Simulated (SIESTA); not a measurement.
Crystal: Cs.

```
CELL_PARAMETERS angstrom
0.00000 3.94834 3.94834
3.94834 0.00000 3.94834
3.94834 3.94834 0.00000
ATOMIC_POSITIONS crystal
Cs 0.00000 0.00000 0.00000
```

This isn't the form of Cs at room conditions, which is bcc.

- Program: SIESTA 5.4.2
- Task: single point
- Functional: PBE
- Potentials or basis: PseudoDojo 0.4 standard (PBE files)
- Basis: DZP (energy shift 0.003 Ry; two zetas on semicore shells; d shell added on Cs)
- Grid cutoff: 500 Ry
- Energy shift: 0.003 Ry
- k mesh: 6 × 6 × 6
- Occupations: fermi-dirac, width 0.05 eV
- Spin: no spin polarisation

On this cell: pressure -0.2 GPa; band gap on the k mesh none (metal or under the smearing width).

The same run follows on a disturbed copy (cell strained at random at fixed volume):

```
CELL_PARAMETERS angstrom
-0.08302 3.90916 3.94833
3.89277 -0.06126 3.92656
3.90271 3.89733 -0.07120
ATOMIC_POSITIONS crystal
Cs 0.00376 0.01010 0.99593
```

What does the disturbed cell give?

The energy (extrapolated to zero smearing) moves by +0.5 meV/atom; pressure -0.2 GPa; band gap on the k mesh none (metal or under the smearing width).

Caveats: the basis of atomic orbitals isn't converged, which shifts pressures, moduli and gaps.

Run times: of two timed runs behind this (PBE single point), the shorter took 8.2 s of wall time and the longer 8.3 s, on one thread of Arm Neoverse V1. Launch command: `siesta < Cs.fdf > Cs.out 2>&1`. The hosts were shared with other jobs, which can slow a run.
